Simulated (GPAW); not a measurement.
Runs of GPAW 26.7.0 on HfC. The structure is cubic, space group Fm-3m (No. 225). Conventional cell: a = 4.650 Å, b = 4.650 Å, c = 4.650 Å, α = 90.00°, β = 90.00°, γ = 90.00°. Around Hf (site symmetry m-3m) lie 6 C at 2.33 Å. C (site symmetry m-3m) is surrounded by 6 Hf at 2.33 Å. 

```tsv
task	level	spin	cell	optimizer	fmax	max steps	convergence	band path	gap on the mesh (eV)	pressure (GPa)	relaxed volume (Å³/atom)
relaxation of cell and atoms	PBEsol+D3(BJ)+ATM	off	relaxed	BFGS	0.02 eV/Å	60	density=1e-05 forces=0.0001	-	none	0.2	12.09
relaxation of cell and atoms	PBEsol+D4	off	relaxed	BFGS	0.02 eV/Å	60	density=1e-05 forces=0.0001	-	none	0.1	12.19
band structure	PBEsol	off	as given	-	-	-	-	GXWKGLUWLK,UX	-	-5.3	-
single point	PBEsol	off	atoms moved at random, drawn with an rms of 0.05 Å	-	-	-	-	-	none	-5.1	-
relaxation of cell and atoms	PBEsol	off	relaxed	BFGS	0.02 eV/Å	60	density=1e-05 forces=0.0001	-	none	0.1	(a)
band structure	PBEsol	SOC, no magnetisation	as given	-	-	-	-	GXWKGLUWLK,UX	-	-5.3	-
single point	PBEsol	off	as given	-	-	-	-	-	none	-5.3	-
relaxation of cell and atoms	PBEsol+D3	off	relaxed	BFGS	0.02 eV/Å	60	density=1e-05 forces=0.0001	-	none	0.2	(b)
relaxation of cell and atoms	PBEsol+D3(BJ)	off	relaxed	BFGS	0.02 eV/Å	60	density=1e-05 forces=0.0001	-	none	0.0	12.06
```

Alike in all rows: potentials or basis PAW data sets generated in the run's folder for this functional, pw; k mesh 10 × 10 × 10; cutoff (eV) 800; smearing fermi-dirac 0.05 eV.

Question: Estimate the missing entries.

Answer: (a) 12.29; (b) 12.12.

Caveats: the real-space grid changes only in steps as the cell moves (some runs); pairwise dispersion overbinds metals, which lowers pressure and volume (some runs); spin-orbit coupling is left out, which moves the levels of the heavy elements (some runs); spin-orbit coupling was added after a scalar SCF, so levels and gaps hold it while energy, forces, pressure and moments don't (some runs); this program's spin-orbit splittings come out too wide for heavy elements (some runs).

A k mesh can miss the band edges, and rows without SOC leave out spin-orbit coupling on Hf.

A gap of «none» marks a metal or a gap under the smearing width.

Run times: 9 timed runs behind this (inputs of 2 atoms) took 27 s to 3.9 min of wall time each (median 44 s), on one thread of Arm Neoverse V2 or Intel Xeon 6975P-C (Granite Rapids). Among them: PBEsol cell relaxation, 36 s; PBEsol+D3 cell relaxation, 36 s; PBEsol+D3(BJ) cell relaxation, 44 s; PBEsol band structure (2 runs), 48 to 50 s each; PBEsol+D4 cell relaxation, 72 s; PBEsol single point (2 runs), 27 s to 3.9 min each. The times give a sense of scale, and aren't a controlled comparison. The hosts were shared with other jobs, which can slow a run.
